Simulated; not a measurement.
## BP: from supercell energies to defect levels (Co on the B site)

Theory: DFT PBE, scalar-relativistic, plane waves, PAW. Run with 420 eV cutoff, 2×2×2 k-mesh, shifted by half a step, Gaussian smearing of 0.01 eV, collinear spin.

Host crystal, relaxed:

```xyz
4
Lattice="3.1997 0.0000 0.0000 -1.5999 2.7711 0.0000 0.0000 0.0000 5.3056" Properties=species:S:1:pos:R:3 pbc="T T T"
B     1.5999    0.9237    2.6548
B     0.0000    1.8474    0.0020
P     1.5999    0.9237    4.6404
P     0.0000    1.8474    1.9876
```

The Co on the B site was set at (0.667, 0.333, 0.500) of the host cell, in a supercell of 48 sites (565 Å³), relaxed at fixed cell in each charge q. The host's Kohn–Sham gap is 1.08 eV and its static dielectric constant 9.2 (mean). For each charge: the supercell's free energy over the neutral one with q electrons exchanged at the valence band top, F(q) − F(0) + qE_v; the image-charge term; and the term that aligns the potential far from the defect with the host's.

```json
{"q": "+1", "F(q) − F(0) + qE_v (eV)": "-0.355", "image charge (eV)": "0.269", "alignment (eV)": "0.123"}
{"q": "0", "F(q) − F(0) + qE_v (eV)": "0.000", "image charge (eV)": "0.000", "alignment (eV)": "0.000"}
{"q": "-1", "F(q) − F(0) + qE_v (eV)": "0.488", "image charge (eV)": "0.269", "alignment (eV)": "-0.287"}
```

Task: Add the terms and find the levels between neighbouring charges, ε(q/q′) = [A(q′) − A(q)]/(q − q′), with and without the two corrections.

Result: A(q): 0.037 eV for +1, 0.000 eV for 0, 0.470 eV for -1.
```
 level corrected (eV over E_v) uncorrected (eV)
(+1/0)                    -0.04              0.36
(0/-1)                     0.47              0.49
```

As a check, a point charge in a simple cubic cell of this volume has q²αe²/(2εL) = 0.268 q² eV (e² = 14.40 eV Å, α = 2.837, L = 8.26 Å); the shape of the real cell and the anisotropy of ε can change it somewhat. The term grows as q², so it pushes donor levels down and acceptor levels up.

Task: Which of these charges is lowest with the Fermi level at the valence band top, at mid-gap and at the conduction band bottom?

Result: The line A(q) + qE_F that lies lowest gives the charge: 0 at E_F = 0.00 eV, -1 at E_F = 0.54 eV, -1 at E_F = 1.08 eV. (+1/0) falls outside this Kohn–Sham gap, so the change of charge isn't reached within it; the real gap is usually wider and may hold a localised level, while a level that comes from a carrier in the host's bands only marks the band edge and moves with it. In charge 0 the cell has partly filled levels, from a carrier spread over the host's bands, a defect level that the small cell broadens into a band, or a degenerate defect level that the symmetric start can't split, so the levels beside it are doubtful. Charges beyond those computed could lie lower near the band edges.

Task: The neutral defect forms at 2.61 eV with atoms taken from and returned to the elements. What are the formation energies at those three Fermi levels, and what share of sites would hold the defect at 1200 K with E_F at mid-gap, if the host still stood at that temperature?

Result: E_f = E_f(0) + A(q) + qE_F = 2.61, 2.54, 2.01 eV. In the dilute limit the share is exp(−E_f/k_BT) = exp(−2.545/0.1034) = 2.1×10⁻¹¹, leaving out degeneracy and vibrational entropy. Both elements stand at their elemental potentials, a limit that the host or competing compounds often put out of reach. The small cell and the narrow Kohn–Sham gap leave errors of tenths of an eV or more, which change the share by orders of magnitude.

Timing: 7 of the runs behind this (inputs of 2 to 48 atoms) took 0.82 to 45 s of wall time each (median 34 s), on 1 to 8 threads of Arm Neoverse V1 (where recorded). Of these: PBE single point, 6.1 s on 4 threads; PBE relaxation (3 runs), 34 to 42 s each on 4 threads. The times give a sense of scale, and aren't a controlled comparison. Some machines were shared, so the times are rough. The program was a development build.
